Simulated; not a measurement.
SrHg, DFT, PBEsol, all-electron PAW with datasets made for the crystal, scalar-relativistic, run on 1 thread of Arm Neoverse V2 on a shared host.

The cell is COD entry 1523313, as deposited and not checked against the literature; nothing was relaxed. The listed cell was then made from it by scaling, straining or moving an atom.

Command: `dft run input.yaml --threads 1 --pin off --max-ram 3072MiB --backend cpu --events-out ev --progress --plain --runs-dir out`

```yaml
crystal:
  lattice:
    - [3.87426306, 0.0, 0.0]
    - [0.0, 3.87426306, 0.0]
    - [0.0, 0.0, 3.87426306]
  atoms:
    - { symbol: Sr, position: [0.5, 0.5, 0.5] }
    - { symbol: Hg, position: [0.0, 0.0, 0.0] }
kpoints:
  mp_grid: { grid: [8, 8, 8] }
scf:
  occupations: { method: fermi_dirac, width: 0.08 }
hamiltonian:
  xc: pbesol
  pseudopotentials: { kind: all_electron, datasets: crystal }
output:
  forces: true
  stress: true
  eigenvalues: true
  efg: { contact_densities: true }
```

How large is the problem that the program sets up?

35 irreducible k-points, 515 plane waves at Γ, 18 bands.

Estimate the wall time and the peak memory.

6.4 s of wall time for 8 SCF iterations, with a peak of 0.42 GiB. Times on shared machines scatter by tens of per cent.

And the same cell and mesh by frozen-core PAW, asked for forces, stress, eigenvalues, efg, write_density, write_potential, elf, on the same hardware?

5.2 s, peak memory 0.39 GiB.
